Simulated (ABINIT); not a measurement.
Crystal: NbC (Niobocarbide).

```
CELL_PARAMETERS angstrom
0.00000 2.23455 2.23455
2.23455 0.00000 2.23455
2.23455 2.23455 0.00000
ATOMIC_POSITIONS crystal
Nb 0.00000 0.00000 0.00000
C 0.50000 0.50000 0.50000
```

Program: ABINIT 10.8.3 (patched build). Alike in all runs: task band structure; no spin polarisation; cell as given; k mesh 10 × 10 × 10; smearing fermi-dirac 0.05 eV.

**Question.** Order these runs on this cell by their pressure, lowest first.
A. level PW91; potentials or basis JTH PAW PBE v2.0; cutoff (eV) 544; fine-grid cutoff 1088.46 eV
B. level SOGGA; potentials or basis JTH PAW PBE v2.0; cutoff (eV) 544; fine-grid cutoff 1088.46 eV
C. level HCTH407; potentials or basis JTH PAW PBE v2.0; cutoff (eV) 544; fine-grid cutoff 1088.46 eV
D. level LDA; potentials or basis PseudoDojo NC SR LDA v0.4.1 standard; cutoff (eV) 1116
E. level RPBE; potentials or basis JTH PAW PBE v2.0; cutoff (eV) 544; fine-grid cutoff 1088.46 eV

**Answer.** D (-8.7 GPa), B (-7.0 GPa), C (-5.3 GPa), A (2.9 GPa), E (6.2 GPa).

Caveats: the PAW data sets were made with another functional, which shifts forces and pressure a little (some runs).

Runs at the PBE level aren't shown here.

Wall times with 2 atoms in the input: HCTH407 band structure, 37 s; RPBE band structure, 42 s; PW91 band structure, 47 s; SOGGA band structure, 48 s; LDA band structure, 1.8 min. They ran on one thread of Arm Neoverse V1. Launch command: `abinit run.abi > log 2>&1`. This isn't a like-for-like benchmark. The hosts were shared with other jobs.
